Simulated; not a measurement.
## TiSi: the effect of functional

TiSi:

```
Ti Si
1.0
     3.87346    0.00000    0.00000
     0.00000    1.84213    2.18144
     0.00000   -1.84213    2.18144
Ti Si
1 1
Direct
  0.00000 0.04484 0.04484
  0.50000 0.55666 0.55666
```

The cell comes from a database or a generator and needn't be the stable form of this composition.

The cell isn't the ideal one: volume scaled by 1.06.

Alike in all runs:

```yaml
Program: an electronic-structure code
Task: single point
Potentials_or_basis: all-electron LAPW, scalar-relativistic
Cutoff: 228 eV (chosen from the basis error)
Basis_error_allowed: 0.001 eV/atom
k_mesh: 7 × 10 × 10
Occupations: fermi-dirac, width 0.05 eV
Spin: no spin polarisation
```

| functional | pressure (GPa) | largest force (eV/Å) |
| --- | --- | --- |
| LDA | -14.2 | 0.02 |
| PBEsol | ? | ? |
| r2SCAN | -9.0 | 0.03 |

What does the run with functional PBEsol give?

Pressure -11.1 GPa; largest force 0.02 eV/Å.

Run times: 3 timed runs behind this (inputs of 2 atoms) took 1.7 to 2.1 min of wall time each, on one thread of Intel Xeon at 2.5 GHz (Skylake/Cascade Lake). The hosts were shared, so the times are rough. The program was a development build.
